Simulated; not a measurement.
# Rb2O2 (Immm): zone-centre phonons and dielectric response

Perturbation theory with PBEsol on the PBEsol cell, ground state and force constants on a 6×6×6 mesh. Spin-unpolarised throughout; all numbers are computed.

Space group Immm (No. 71), orthorhombic; a = 4.163 Å, b = 5.923 Å, c = 7.010 Å in the conventional setting, 21.61 Å³ an atom. Rb has 6 O at 2.79–2.86 Å; O has 1 O at 1.49 Å and 6 Rb at 2.79–2.86 Å.

```
CELL_PARAMETERS angstrom
-2.08168 2.96136 3.50501
2.08168 -2.96136 3.50501
2.08168 2.96136 -3.50501
ATOMIC_POSITIONS crystal
Rb 0.25751 0.25751 0.00000
Rb 0.74249 0.74249 0.00000
O 0.62609 0.00000 0.62609
O 0.37391 0.00000 0.37391
```

Optical modes without the longitudinal term:
```
ω (cm⁻¹)  degeneracy  IR intensity, summed over the level ((D/Å)²/amu)
      91           1                                              0.00
     103           1                                              0.00
     115           1                                              0.00
     170           1                                              0.00
     178           1                                              4.65
     188           1                                              4.66
     201           1                                              5.28
     263           1                                              0.00
     837           1                                              0.00
```

The zone-centre optical frequencies run from 91 to 837 cm⁻¹, none imaginary (the rest of the zone wasn't tested). The long-range field leaves the highest mode where it is. Of the real levels 3 are infrared active, the strongest at 201 cm⁻¹.

The electronic dielectric tensor ε∞ is 2.75, 2.91 and 2.68 along x, y and z. With the ions relaxed, ε⁰ is 6.0, 6.5 and 5.9 along x, y and z. Born charges, averaged over directions: Rb +1.19, O -1.19 e.

For comparison, on the r2SCAN cell the mean ε∞ is 2.57 with r2SCAN (ground state on 6×6×6; least gap 2.25 eV), 2.71 with PBE (ground state on 6×6×6; least gap 1.86 eV).

Run times: 8 timed runs behind this took 7.2 s to 2.9 min of wall time each (median 28 s), on 2 threads of Intel Xeon Platinum 8488C (Sapphire Rapids). For example: PBE band structure (4 atoms), 7.2 s; r2SCAN single point (4 atoms), 13 s; PBEsol relaxation (4 atoms), 17 s; PBE relaxation (4 atoms), 22 s; r2SCAN relaxation (4 atoms), 35 s; PBEsol phonon run, 2.1 min. Launch command: `dft run input.yaml --threads 2 --pin off --max-ram 2211MiB --backend cpu --events-out ev --progress --plain --runs-dir out`. The times give a sense of scale, and aren't a controlled comparison. The hosts were shared, and the program was a development build.
